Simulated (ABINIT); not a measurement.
A calculation with ABINIT 10.8.3 (patched build) of HfZrC2 (native input, structure typed inline):

File run.abi:

```
# Pseudopotentials
pp_dirpath "./"
pseudos "Hf.GGA_PBE-JTH.xml, Zr.GGA_PBE-JTH.xml, C.GGA_PBE-JTH.xml"

# Structure
acell 3*1.0 Angstrom
rprim
     3.3062983200     0.0000000000     0.0000000000
     0.0000000000     3.3062983200     0.0000000000
     0.0000000000     0.0000000000     4.6678928000
ntypat 3
znucl 72 40 6
natom 4
typat 1 2 3 3
xred
     0.0000000000     0.0000000000     0.0000000000
     0.5000000000     0.5000000000     0.5000000000
     0.5000000000     0.5000000000     0.0000000000
     0.0000000000     0.0000000000     0.5000000000

# Plane-wave basis
ecut 517.016339 eV
pawecutdg 38.0

# k points
kptopt 1
ngkpt 8 8 6
nshiftk 1
shiftk 0.0 0.0 0.0

# Exchange and correlation
ixc 11

# Bands and occupations
nband 20
occopt 3
tsmear 0.00183747

# SCF cycle
nstep 100
tolvrs 1.0e-9

# Output
iomode 3
prtwf 0
prteig 0
prtebands 0
enunit 2
prtden 1
prtvha 1
prtvclmb 1
prtpot 1
```

Potentials or basis: JTH PAW PBE v2.0.

Launch:

```console
$ abinit run.abi > log 2>&1
```

The cell comes from a database or a generator and needn't be the stable form of this composition.

Problem. Write the same calculation in another form: ASE script, structure typed inline.

Solution. As run:

File run.py:

```python
import json, os
import numpy as np
from ase.units import GPa
from ase.calculators.abinit import Abinit, AbinitProfile
from ase import Atoms

atoms = Atoms(['Hf', 'Zr', 'C', 'C'],
              cell=[[3.30629832, 0.0, 0.0], [0.0, 3.30629832, 0.0], [0.0, 0.0, 4.6678928]],
              scaled_positions=[[0.0, 0.0, 0.0], [0.5, 0.5, 0.5], [0.5, 0.5, 0.0], [0.0, 0.0, 0.5]],
              pbc=True)

profile = AbinitProfile(command='abinit', pp_paths=[os.path.abspath('pseudos')])
params = dict(
    pps='pawxml', xc='PBE',
    ecut=517.0163,
    pawecutdg=1034.0327,
    kptopt=1,
    ngkpt=[8, 8, 6],
    nshiftk=1,
    shiftk=[0.0, 0.0, 0.0],
    ixc=11,
    nband=20,
    occopt=3,
    tsmear=0.05,
    nstep=100,
    tolvrs=1e-09,
    prtwf=0,
    prtden=0,
)

atoms.calc = Abinit(profile=profile, directory='run', **params)
energy = atoms.get_potential_energy()
forces = atoms.get_forces()
stress = atoms.get_stress()
print(f'energy {energy:.6f} eV')
print('forces (eV/A)')
print(np.round(forces, 5))
print('stress (GPa, Voigt, tension positive)', np.round(stress / GPa, 4))
json.dump(dict(energy=energy, forces=forces.tolist(), stress=stress.tolist(), cell=atoms.cell.tolist(), frac=atoms.get_scaled_positions(wrap=False).tolist()), open('results.json', 'w'))
```

Potentials or basis: JTH PAW PBE v2.0.

Run with:

```bash
$ python run.py
```

Both were run:

|  | native input, structure typed inline | ASE script, structure typed inline |
| --- | --- | --- |
| Pressure | 0.8 GPa | 0.8 GPa |
| Band gap on the k mesh | none (metal or under the smearing width) | none (metal or under the smearing width) |
| Valence electrons inside the program's atomic spheres | Hf 9.56; Zr 9.05; C 2.40 | Hf 9.56; Zr 9.05; C 2.40 |

Keys that steer only the numerical path or the files written may differ.

Time and hardware: of two timed runs behind this (PBE single point; inputs of 4 atoms), the shorter needed 61 s of wall time and the longer 62 s, on one thread of Arm Neoverse V1. The hosts were shared with other jobs.
